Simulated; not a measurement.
Na₂S (Fm-3m), a film clamped to a substrate

Method: DFT PBEsol, scalar-relativistic, plane waves, PAW. Settings: plane waves to 420 eV, k-mesh 8×8×8 (Γ-centred), Gaussian smearing 0.05 eV. No spin polarisation. Energies are free energies at this smearing, counted from the undisturbed cell; pressure is positive in compression.

Reference structure (as given, not relaxed at this level; it stands at -0.3 GPa):

```yaml
crystal:
  lattice:
    - [0.00000, 3.26300, 3.26300]
    - [3.26300, 0.00000, 3.26300]
    - [3.26300, 3.26300, 0.00000]
  atoms:
    - { symbol: Na, position: [0.25000, 0.25000, 0.25000] }
    - { symbol: Na, position: [0.75000, 0.75000, 0.75000] }
    - { symbol: S, position: [0.00000, 0.00000, 0.00000] }
```

The cell (3 atoms, V0 = 69.48 Å³) is strained by p along both x and y and by q along z, fractional coordinates fixed. τp = (1/V0) ∂E/∂p = (σxx + σyy)(1 + p)(1 + q) and τq = (1/V0) ∂E/∂q = σzz(1 + p)², with tension positive.

| p | q | ΔE (meV/atom) | τp (GPa) | τq (GPa) |
| --- | --- | --- | --- | --- |
| 0.000 | 0.000 | 0.00 | 0.64 | 0.32 |
| -0.040 | 0.000 | 13.77 | -5.67 | -1.19 |
| 0.040 | 0.000 | 18.52 | 5.56 | 1.33 |
| 0.000 | -0.040 | 4.61 | -0.75 | -1.96 |
| 0.000 | 0.040 | 7.89 | 1.73 | 2.37 |

Q: Get the second derivatives of the energy density.

A: Central differences give A = ∂τp/∂p = 140 GPa (C11 + C22 + 2 C12), C = ∂τq/∂q = 54 GPa (C33) and the cross term B = ∂τq/∂p = 31 GPa (C13 + C23); ∂τp/∂q = 31 GPa must equal B, and any difference shows higher-order terms. Steps this large leave an error of some per cent of A or C in all of these, which can swamp a small B. The ions are clamped. In a cubic crystal C11 = C = 54, C12 = B/2 = 15.7 GPa and A should be 2(C11 + C12) = 140 GPa; the bulk modulus is (C11 + 2 C12)/3 = 28.5 GPa.

Q: A film of this crystal grows with z along the normal on a substrate that imposes p. How does its thickness respond, and what does the misfit cost?

A: Count p and q from the stress-free cell. A free surface needs τq = 0, so q = −(B/C) p = -0.58 p. The energy density left is (A − B²/C) p²/2 = M p², with the biaxial modulus M = 61 GPa; a misfit of 1 % costs 0.88 meV/atom, against 1.01 meV/atom if the thickness were held.

At p = -0.080 the energies along q are 144.9 (q = -0.080), 97.3 (q = -0.040), 68.9 (q = 0.000), 57.9 (q = 0.040), 62.5 (q = 0.080) meV/atom.

Q: Does the linear rule hold at this misfit?

A: A parabola through the lowest point and its neighbours has its minimum at q = 0.048, 57.6 meV/atom. With the stress left in the starting cell, τp0 and τq0, linear elasticity gives q = −(τq0 + Bp)/C = 0.041 and E = V0(τp0 p + τq0 q + Ap²/2 + Bpq + Cq²/2)/N = 51.0 meV/atom. The energies differ by more than a tenth, so the quadratic law fails here: the gap holds the anharmonic part, with some error from the wide steps. Cubic terms also shift the vertex of so wide a parabola.

Timing: 23 of the runs behind this (PBEsol single point; inputs of 3 atoms) took 1.4 to 3.8 s of wall time each (median 3 s), on one thread of Arm Neoverse V2 (where recorded). Some hosts were shared, so the times are rough. The program was a development build.
